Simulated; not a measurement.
# HgSe (Fm-3m): reference runs

How does HgSe come out in PBE? The cell is run as given and disturbed, then over a range of volumes.

Everything below comes from runs of the program. Logs are shortened: lines on timing, memory, paths and dates and some standing lists are left out, and cuts for length are marked.

### 1 The structure

It takes space group Fm-3m (No. 225, cubic). Conventional cell: a = 5.809 Å, b = 5.809 Å, c = 5.809 Å, α = 90.00°, β = 90.00°, γ = 90.00°. Hg (site symmetry m-3m) is surrounded by 6 Se at 2.90 Å. Around Se (site symmetry m-3m) lie 6 Hg at 2.90 Å.

Measurements of this composition are mostly on another form, of space group No. 216.

### 2 Single point, PBE

Input file input.yaml:

```yaml
crystal:
  lattice:
    - [0.0, 2.904612, 2.904612]
    - [2.904612, 0.0, 2.904612]
    - [2.904612, 2.904612, 0.0]
  atoms:
    - { symbol: Hg, position: [0.0, 0.0, 0.0] }
    - { symbol: Se, position: [0.5, 0.5, 0.5] }
hamiltonian:
  xc: pbe
  pseudopotentials: { kind: paw }
kpoints:
  mp_grid: { grid: [8, 8, 8] }
scf:
  occupations: { method: fermi_dirac, width: 0.05 }
output:
  forces: true
  stress: true
  eigenvalues: true
```

Potentials or basis: built-in PAW.

Started as:

```console
$ dft run input.yaml --threads 2 --pin off --max-ram 5120MiB --backend cpu --events-out ev --progress --plain --runs-dir out
```

The log of the run:

```text
Warning: RAYON_NUM_THREADS=2 ignored (pool sized by the plan → 2); use --threads N
Engine: dft, x86_64-unknown-linux-gnu
Pseudopotentials: kind: paw
Pseudopotential: Hg, paw, valence charge 20, recommended cutoff 420 eV (normal), Hg.paw
Pseudopotential: Se, paw, valence charge 16, recommended cutoff 420 eV (normal), Se.paw
Functional definition: PBE
  parameter kappa = 0.804
  parameter beta = 0.06672455060314922
  exchange = pbe_x(kappa = kappa, mu = beta*pi^2/3)
  correlation = pbe_c(beta = beta)
Crystal: 2 atoms, lattice volume = 49.011 Å³
Basis set: ecut = 420 eV, 941 PW (Γ), exchange–correlation on 60×60×60 points (8 copies of the dense FFT grid, shifted against one another)
Bands: 22, of which v1, the nominal top of the filled ones, is band 18 counted from 1 (17 counted from 0)
Symmetry: 48 space group operations
Space group: Fm-3m (ITA 225), of the structure as read, at distance tolerance 3.7e-5 Å
k-points: 29 of 512
Non-local potential: Hg, projectors of the file, l = 0: 3, l = 1: 2, l = 2: 2, l = 3: 1
Non-local potential: Se, projectors of the file, l = 0: 2, l = 1: 2, l = 2: 3, l = 3: 1
PAW form: soft (Blöchl's): semilocal exchange-correlation on the pseudo side does not see the compensation charge
PAW one-centre angular grid: Hg, 590 points (default); XC on 64 Gauss nodes
PAW one-centre angular grid: Se, 590 points (default); XC on 64 Gauss nodes
Initial density: superposition of atomic densities (neutral atoms: chi_scale 0, normalization atom), corrected by the library's trained network
Initial wavefunctions: pseudopotential atomic-orbital guess
Functional: x = pbe(κ = 0.804, μ = 0.2195149727645171), c = pbe(β = 0.06672455060314922)
SCF iter   1: F=—  HF=-19282.656147 eV  |F-HF|=—  |Δ(HF+E_count)|=         —  Δρ=8.89e-4  dr2=5.96e-4  ethr=1.77e-3  ⟨swp⟩=5.9  Hψ=2701  notcnv=0
preconditioner: auto → LDOS  [metal: Δε(μ)=0.070 eV  Ē_g=11.022 eV  σ=0.050 eV  W_gap=0.31  n_scr=14 (ndim 8)  ℏωp=22.5 eV  f_vac=0.040  D(μ)=1.53/eV (n_scr^D=14)  β→1.0]
SCF iter   2: F=—  HF=-19282.656970 eV  |F-HF|=—  |Δ(HF+E_count)|=   8.23e-4  Δρ=3.54e-4  dr2=9.69e-5  ethr=1.66e-6  ⟨swp⟩=2.1  Hψ=1146  notcnv=0
SCF iter   3: F=—  HF=-19282.656947 eV  |F-HF|=—  |Δ(HF+E_count)|=   2.36e-5  Δρ=3.97e-5  dr2=3.07e-7  ethr=2.69e-7  ⟨swp⟩=2.0  Hψ=872  notcnv=0
iter 4 did not close the SCF: its close was put off for the readings that it lacked (scf_convergence_deferred on its scf_iter line)
SCF iter   4: F=-19282.656947 eV  HF=-19282.656947 eV  |F-HF|=6.00e-8  |Δ(HF+E_count)|=   1.94e-7  Δρ=1.67e-5  dr2=8.96e-8  ethr=8.52e-10  ⟨swp⟩=2.0  Hψ=1166  notcnv=0
iter 5 did not close the SCF: its close was put off for the readings that it lacked (scf_convergence_deferred on its scf_iter line)
SCF iter   5: F=-19282.656947 eV  HF=-19282.656947 eV  |F-HF|=1.01e-9  |Δ(HF+E_count)|=   2.12e-8  Δρ=1.51e-6  dr2=6.40e-10  ethr=2.49e-10  ⟨swp⟩=2.0  Hψ=1115  notcnv=0
SCF iter   6: F=-19282.656947 eV  HF=-19282.656947 eV  |F-HF|=0.00e0  |Δ(HF+E_count)|=   1.37e-9  Δρ=2.56e-7  dr2=3.96e-11  ethr=1.78e-12  ⟨swp⟩=1.0  Hψ=1921  notcnv=0
SCF 1 converged in 6 iterations: F = -19282.656947 eV  dr2 = 3.96e-11
SCF converged after 6 iterations
Free energy (F): -19282.656947 eV
Harris-Foulkes:  -19282.656947 eV  (|F-HF|=0.00e0)
Internal energy: -19282.645841 eV  (E = F + TS)
E sigma→0 (E₀):  -19282.651394 eV
Entropy (-TS):   -0.011106 eV (-5.553 meV/atom)
Fermi energy:    10.789850 eV
--- Per-component energies (eV) ---
  E_band       = -795.021465
  E_kinetic    = 720.071422
  E_local      = -5007.138658  (includes V_loc(G=0)·N_el)
  E_nonlocal   = -521.736016
  E_hartree    = 2297.889946
  E_xc         = -323.555671
  E_vxc        = -359.077479  (∫ρ·V_xc dr)
  E_paw        = -11856.160630  (= ΣΔE_a)
  E_vpaw       = -222.920603  (= ΣTr[D̂ρ^β])
  E_aug_tail   = 0.000343  (compensation charges beyond the density's cutoff)
  E_ewald      = -4592.016578
  E_smearing   = -0.011106  (= −TS)
  E_closure    = -0.000000  (closes the sum)
  Σ components = -19282.656947   (vs F -19282.656947, Δ=0.00e0)
--- Forces (eV/Å), atoms counted from 1 ---
  atom   1  Hg    -0.00000000     0.00000000     0.00000000
  atom   2  Se     0.00000000    -0.00000000     0.00000000
  max |Σ_I F_I| component: 1.50e-29 eV/Å
--- Stress (GPa, compression-positive) ---
       -0.401560      -0.000000       0.000000
       -0.000000      -0.401560       0.000000
        0.000000      -0.000000      -0.401560
  P = ⅓ Tr σ = -0.4016 GPa (-4.016 kbar)
--- Band table (eV; the first three rows and the last of 29) ---
  k-point 0: bands = ["-103.5476", "-52.0104", "-52.0104", "-52.0104", "-36.6172", "-36.6172", "-36.6162", "-36.6162", "-36.6162", "-2.5240", "4.4134", "4.4134", "4.4329", "4.4329", "4.4329", "9.3237", "9.7505", "9.7505", "9.7505", "19.9120", "19.9120", "19.9120"]
  k-point 1: bands = ["-103.5476", "-52.0105", "-52.0104", "-52.0104", "-36.6172", "-36.6172", "-36.6162", "-36.6162", "-36.6162", "-2.4112", "4.3417", "4.3417", "4.4056", "4.4648", "4.4648", "7.9078", "9.9043", "9.9043", "11.2127", "18.0789", "18.9450", "18.9450"]
  k-point 2: bands = ["-103.5476", "-52.0108", "-52.0104", "-52.0104", "-36.6171", "-36.6171", "-36.6162", "-36.6162", "-36.6162", "-2.1120", "4.1751", "4.1751", "4.2764", "4.5484", "4.5484", "6.6034", "10.2864", "10.2864", "12.6286", "16.3268", "17.4416", "17.4416"]
  k-point 28: bands = ["-103.5476", "-52.0110", "-52.0110", "-52.0107", "-36.6172", "-36.6170", "-36.6161", "-36.6161", "-36.6160", "-1.6019", "4.1246", "4.4021", "4.4021", "4.7575", "5.0414", "6.9548", "7.5845", "7.5845", "12.7033", "16.3839", "18.0346", "18.0346"]
```

Wall time 0.99 s (2 threads of Intel Xeon Platinum 8488C (Sapphire Rapids), shared host); peak memory 0.36 GiB.

What came out:

```yaml
Free_energy: -19282.6569 eV
Pressure: -0.4 GPa
Band_gap_on_the_k_mesh: none (metal or under the smearing width)
```

The run has no spin-orbit coupling, so splittings on Hg are missing.

### 3 Single point, PBE (atoms moved at random, drawn with an rms of 0.05 Å)

input.yaml: that of step 2 with these lines changed.

```diff
@@ -6,4 +6,4 @@
   atoms:
-    - { symbol: Hg, position: [0.0, 0.0, 0.0] }
-    - { symbol: Se, position: [0.5, 0.5, 0.5] }
+    - { symbol: Hg, position: [-0.012756, 0.005927, 0.011597] }
+    - { symbol: Se, position: [0.497717, 0.495412, 0.512402] }
 hamiltonian:
@@ -19 +19,5 @@
   eigenvalues: true
+  write_density: true
+  write_potential: true
+  elf: true
+  volumetric_format: npy
```

Potentials or basis: built-in PAW.

Started as:

```console
$ dft run input.yaml --threads 2 --pin off --max-ram 5120MiB --backend cpu --events-out ev --progress --plain --runs-dir out
```

It took 12 s on 2 threads of Intel Xeon Platinum 8488C (Sapphire Rapids), shared host; peak memory 0.58 GiB.

The run converged. Its results:

- Free energy: -19282.6556 eV
- Pressure: -0.4 GPa
- Largest force: 0.061 eV/Å
- Band gap on the k mesh: none (metal or under the smearing width)

Forces in eV/Å, atoms in the order of the input:
```
Hg  -0.040  0.046  0.000
Se   0.040 -0.046  0.000
```

Levels at points of the mesh, in eV from the Fermi level:
```
              k point  band 14  band 15  band 16  band 17  band 18  band 19  band 20  band 21  band 22
   (0.00, 0.00, 0.00)    -6.36    -6.36    -1.47    -1.04    -1.03    -1.03     9.07     9.08     9.12
  (0.00, 0.00, -0.50)    -6.12    -6.12    -5.11     0.10     0.10     2.80     4.25     5.09     5.10
  (0.00, -0.50, 0.00)    -6.12    -6.12    -5.10     0.10     0.10     2.79     4.26     5.09     5.09
 (0.00, -0.50, -0.50)    -6.03    -5.60    -4.22    -2.36    -2.34    -2.14     6.11     9.10     9.87
  (-0.50, 0.00, 0.00)    -6.12    -6.12    -5.10     0.10     0.10     2.79     4.26     5.09     5.09
 (-0.50, 0.00, -0.50)    -6.03    -5.60    -4.22    -2.36    -2.34    -2.14     6.11     9.10     9.87
 (-0.50, -0.50, 0.00)    -6.03    -5.60    -4.22    -2.37    -2.34    -2.12     6.10     9.09     9.87
(-0.50, -0.50, -0.50)    -6.12    -6.12    -5.11     0.10     0.10     2.80     4.25     5.09     5.10
```

### 4 Single point, PBE, 23.04 Å³/atom (volume scaled by 0.94)

Input file input.yaml:

```yaml
crystal:
  lattice:
    - [0.0, 2.8453175664, 2.8453175664]
    - [2.8453175664, 0.0, 2.8453175664]
    - [2.8453175664, 2.8453175664, 0.0]
  atoms:
    - { symbol: Hg, position: [0.0, 0.0, 0.0] }
    - { symbol: Se, position: [0.5, 0.5, 0.5] }
hamiltonian:
  xc: pbe
  pseudopotentials: { kind: paw }
kpoints:
  mp_grid: { grid: [8, 8, 8] }
scf:
  occupations: { method: fermi_dirac, width: 0.05 }
output:
  forces: true
  stress: true
  eigenvalues: true
```

Started as:

```console
$ dft run input.yaml --threads 2 --pin off --max-ram 5120MiB --backend cpu --events-out ev --progress --plain --runs-dir out
```

Run time: 1.1 s. Hardware: 2 threads of Intel Xeon Platinum 8488C (Sapphire Rapids), shared host; peak memory 0.35 GiB.

The run converged. Its results:

```
Free energy            : -19282.6297 eV
Pressure               : 3.6 GPa
Band gap on the k mesh : none (metal or under the smearing width)
```

### 5 Single point, PBE, 23.53 Å³/atom (volume scaled by 0.96)

input.yaml: that of step 4 with these lines changed.

```diff
@@ -2,5 +2,5 @@
   lattice:
-    - [0.0, 2.8453175664, 2.8453175664]
-    - [2.8453175664, 0.0, 2.8453175664]
-    - [2.8453175664, 2.8453175664, 0.0]
+    - [0.0, 2.8653556743, 2.8653556743]
+    - [2.8653556743, 0.0, 2.8653556743]
+    - [2.8653556743, 2.8653556743, 0.0]
   atoms:
```

Started as:

```console
$ dft run input.yaml --threads 2 --pin off --max-ram 5120MiB --backend cpu --events-out ev --progress --plain --runs-dir out
```

Run time: 1.1 s. Hardware: 2 threads of Intel Xeon Platinum 8488C (Sapphire Rapids), shared host; peak memory 0.35 GiB.

It converged, with:

```
Free energy            : -19282.6471 eV
Pressure               : 2.1 GPa
Band gap on the k mesh : none (metal or under the smearing width)
```

### 6 Single point, PBE, 24.02 Å³/atom (volume scaled by 0.98)

input.yaml: that of step 5 with these lines changed.

```diff
@@ -2,5 +2,5 @@
   lattice:
-    - [0.0, 2.8653556743, 2.8653556743]
-    - [2.8653556743, 0.0, 2.8653556743]
-    - [2.8653556743, 2.8653556743, 0.0]
+    - [0.0, 2.8851173723, 2.8851173723]
+    - [2.8851173723, 0.0, 2.8851173723]
+    - [2.8851173723, 2.8851173723, 0.0]
   atoms:
```

Potentials or basis: built-in PAW.

Started as:

```console
$ dft run input.yaml --threads 2 --pin off --max-ram 5120MiB --backend cpu --events-out ev --progress --plain --runs-dir out
```

Wall time 1.1 s (2 threads of Intel Xeon Platinum 8488C (Sapphire Rapids), shared host); peak memory 0.36 GiB.

The run converged. Its results:

```yaml
Free_energy: -19282.6559 eV
Pressure: 0.8 GPa
Band_gap_on_the_k_mesh: none (metal or under the smearing width)
```

### 7 Single point, PBE, 24.51 Å³/atom

input.yaml: that of step 6 with these lines changed.

```diff
@@ -2,5 +2,5 @@
   lattice:
-    - [0.0, 2.8851173723, 2.8851173723]
-    - [2.8851173723, 0.0, 2.8851173723]
-    - [2.8851173723, 2.8851173723, 0.0]
+    - [0.0, 2.904612, 2.904612]
+    - [2.904612, 0.0, 2.904612]
+    - [2.904612, 2.904612, 0.0]
   atoms:
```

Started as:

```console
$ dft run input.yaml --threads 2 --pin off --max-ram 5120MiB --backend cpu --events-out ev --progress --plain --runs-dir out
```

Run time: 1.2 s. Hardware: 2 threads of Intel Xeon Platinum 8488C (Sapphire Rapids), shared host; peak memory 0.36 GiB.

The run converged. Its results:

```yaml
Free_energy: -19282.6569 eV
Pressure: -0.4 GPa
Band_gap_on_the_k_mesh: none (metal or under the smearing width)
```

### 8 Single point, PBE, 25.00 Å³/atom (volume scaled by 1.02)

input.yaml: that of step 7 with these lines changed.

```diff
@@ -2,5 +2,5 @@
   lattice:
-    - [0.0, 2.904612, 2.904612]
-    - [2.904612, 0.0, 2.904612]
-    - [2.904612, 2.904612, 0.0]
+    - [0.0, 2.9238484017, 2.9238484017]
+    - [2.9238484017, 0.0, 2.9238484017]
+    - [2.9238484017, 2.9238484017, 0.0]
   atoms:
```

Started as:

```console
$ dft run input.yaml --threads 2 --pin off --max-ram 5120MiB --backend cpu --events-out ev --progress --plain --runs-dir out
```

Run time: 1.1 s. Hardware: 2 threads of Intel Xeon Platinum 8488C (Sapphire Rapids), shared host; peak memory 0.36 GiB.

Results (log left out):

```
Free energy            : -19282.6513 eV
Pressure               : -1.4 GPa
Band gap on the k mesh : none (metal or under the smearing width)
```

### 9 Single point, PBE, 25.49 Å³/atom (volume scaled by 1.04)

input.yaml: that of step 8 with these lines changed.

```diff
@@ -2,5 +2,5 @@
   lattice:
-    - [0.0, 2.9238484017, 2.9238484017]
-    - [2.9238484017, 0.0, 2.9238484017]
-    - [2.9238484017, 2.9238484017, 0.0]
+    - [0.0, 2.9428349622, 2.9428349622]
+    - [2.9428349622, 0.0, 2.9428349622]
+    - [2.9428349622, 2.9428349622, 0.0]
   atoms:
```

Potentials or basis: built-in PAW.

Started as:

```console
$ dft run input.yaml --threads 2 --pin off --max-ram 5120MiB --backend cpu --events-out ev --progress --plain --runs-dir out
```

It took 1.3 s on 2 threads of Intel Xeon Platinum 8488C (Sapphire Rapids), shared host; peak memory 0.36 GiB.

The run converged. Its results:

```
Free energy            : -19282.6396 eV
Pressure               : -2.4 GPa
Band gap on the k mesh : none (metal or under the smearing width)
```

### 10 Single point, PBE, 25.98 Å³/atom (volume scaled by 1.06)

input.yaml: that of step 9 with these lines changed.

```diff
@@ -2,5 +2,5 @@
   lattice:
-    - [0.0, 2.9428349622, 2.9428349622]
-    - [2.9428349622, 0.0, 2.9428349622]
-    - [2.9428349622, 2.9428349622, 0.0]
+    - [0.0, 2.9615796394, 2.9615796394]
+    - [2.9615796394, 0.0, 2.9615796394]
+    - [2.9615796394, 2.9615796394, 0.0]
   atoms:
```

Started as:

```console
$ dft run input.yaml --threads 2 --pin off --max-ram 5120MiB --backend cpu --events-out ev --progress --plain --runs-dir out
```

It took 1.3 s on 2 threads of Intel Xeon Platinum 8488C (Sapphire Rapids), shared host; peak memory 0.36 GiB.

Results (log left out):

```
Free energy            : -19282.6227 eV
Pressure               : -3.2 GPa
Band gap on the k mesh : none (metal or under the smearing width)
```

### 11 Equation of state, PBE

Potentials or basis: built-in PAW.

This step only gathers the single runs of the series.

What came out:

* Equilibrium volume: 24.33 Å³/atom
* Bulk modulus: 57 GPa
* Pressure derivative of the bulk modulus: 5.3

Energy against volume, from the lowest point:
```csv
volume (Å³/atom),energy (meV/atom)
23.035,13.65
23.525,4.91
24.015,0.54
24.506,0.00
24.996,2.85
25.486,8.68
25.976,17.14
```

### 12 The runs side by side

| task | cell | gap on the mesh (eV) | pressure (GPa) |
| --- | --- | --- | --- |
| single point | as given | none | -0.4 |
| single point | atoms moved at random, drawn with an rms of 0.05 Å | none | -0.4 |
| equation of state | as given | - | - |

Alike in all rows: level PBE; potentials or basis built-in PAW; no spin polarisation; k mesh 8 × 8 × 8; cutoff (eV) 420; smearing fermi-dirac 0.05 eV.

Total energies depend on the potentials used, so only differences within one code and one set of settings carry meaning.
